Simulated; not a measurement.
# CsBH$_{4}$ (F-43m), symmetry broken, then relaxed

Theory: DFT PBE, scalar-relativistic, plane waves, PAW. Cutoff 420 eV, Γ-centred 6×6×6 k-points, Gaussian smearing of 0.05 eV. No spin polarisation. Energies are free energies at this smearing, counted from the undisturbed cell; pressure is positive in compression.

Reference structure (relaxed at this level; it needn't be the usual structure):

```
CELL_PARAMETERS angstrom
0.00000 3.70938 3.70938
3.70938 0.00000 3.70938
3.70938 3.70938 0.00000
ATOMIC_POSITIONS crystal
Cs 0.00000 0.00000 0.00000
B 0.50000 0.50000 0.50000
H 0.59592 0.59592 0.59592
H 0.21224 0.59592 0.59592
H 0.59592 0.59592 0.21224
H 0.59592 0.21224 0.59592
```

The atoms are displaced (Å, in the unstrained cell):

| atom | ux | uy | uz |
| --- | --- | --- | --- |
| Cs1 | -0.030 | 0.005 | 0.007 |
| B2 | 0.015 | 0.010 | -0.034 |
| H3 | 0.032 | 0.009 | 0.016 |
| H4 | 0.009 | -0.009 | 0.000 |
| H5 | -0.018 | -0.028 | 0.019 |
| H6 | -0.008 | 0.013 | -0.006 |

The cell is strained by (-0.0107, -0.0023, 0.0115, -0.0017, 0.0049, -0.0075) (xx, yy, zz, yz, xz, xy; engineering shear). Cell and atoms are then relaxed.

Q: Does the relaxation return to the undisturbed structure?

A: Yes (up to a choice of domain or origin): same space group and volume, and an energy 0.0 meV/atom from it. The disturbance itself cost 9.6 meV/atom. The final space group reads F-43m (tolerance 0.05 Å) and the volume changes by 0.39 %.

Final structure:

```xyz
6
Lattice="0.0009 3.7088 3.7213 3.7084 -0.0054 3.7275 3.7037 3.7103 -0.0006" Properties=species:S:1:pos:R:3 pbc="T T T"
Cs    3.7093    3.7035    7.4478
B     3.7065    3.7065    3.7247
H     4.4195    4.4172    4.4366
H     4.4170    2.9963    3.0098
H     2.9950    2.9937    4.4357
H     2.9946    4.4204    3.0150
```

The relaxation, step by step (energy from the first step; small jumps at an unchanged geometry come where the plane waves are selected anew for the new cell):

| step | ΔE (meV/atom) | largest force component (eV/Å) | pressure (GPa) |
| --- | --- | --- | --- |
| 1 | 0.0 | 1.205 | -0.93 |
| 2 | -8.2 | 0.466 | -0.36 |
| 3 | -9.5 | 0.005 | -0.03 |
| 4 | -9.6 | 0.005 | -0.02 |

Frames along the relaxation (Å, eV/Å):

```xyz
6
Lattice="-0.005 3.698 3.749 3.679 -0.017 3.761 3.656 3.687 0.006" Properties=species:S:1:pos:R:3:forces:R:3 pbc="T T T" step=1
Cs   -0.029    0.006    0.007    0.043   -0.006   -0.015
B     3.680    3.694    3.723   -0.417   -0.169    1.205
H     4.399    4.399    4.495   -0.333   -0.281   -0.469
H     4.378    2.962    3.040    0.097   -0.031   -0.149
H     2.947    2.948    4.496    0.491    0.573   -0.638
H     2.949    4.410    3.029    0.119   -0.085    0.066
6
Lattice="-0.001 3.709 3.739 3.701 -0.010 3.748 3.690 3.706 0.002" Properties=species:S:1:pos:R:3:forces:R:3 pbc="T T T" step=2
Cs    0.001    0.003   -0.008    0.001   -0.003    0.003
B     3.699    3.703    3.736   -0.166   -0.043    0.466
H     4.417    4.418    4.461   -0.138   -0.137   -0.133
H     4.406    2.991    3.032    0.046   -0.048   -0.074
H     2.972    2.980    4.464    0.247    0.234   -0.232
H     2.982    4.419    3.036    0.011   -0.003   -0.029
6
Lattice="0.001 3.709 3.721 3.708 -0.005 3.728 3.704 3.710 -0.001" Properties=species:S:1:pos:R:3:forces:R:3 pbc="T T T" step=3
Cs    0.000    0.000   -0.001    0.000    0.000    0.001
B     3.706    3.707    3.725    0.004    0.002   -0.005
H     4.420    4.417    4.437   -0.005   -0.005   -0.001
H     4.417    2.996    3.010   -0.005    0.003    0.005
H     2.995    2.994    4.436    0.004    0.003   -0.001
H     2.995    4.420    3.015    0.002   -0.004    0.001
6
Lattice="0.001 3.709 3.721 3.708 -0.005 3.728 3.704 3.710 -0.001" Properties=species:S:1:pos:R:3:forces:R:3 pbc="T T T" step=4
Cs    0.000    0.000   -0.001    0.000    0.000    0.001
B     3.706    3.707    3.725    0.004    0.003   -0.005
H     4.420    4.417    4.437   -0.005   -0.005   -0.001
H     4.417    2.996    3.010   -0.005    0.003    0.005
H     2.995    2.994    4.436    0.004    0.004   -0.001
H     2.995    4.420    3.015    0.002   -0.004    0.001
```

Cost: 3 runs of about 1.5 core-minutes in all, on Intel Xeon Platinum 8259CL (Skylake/Cascade Lake) (shared hosts).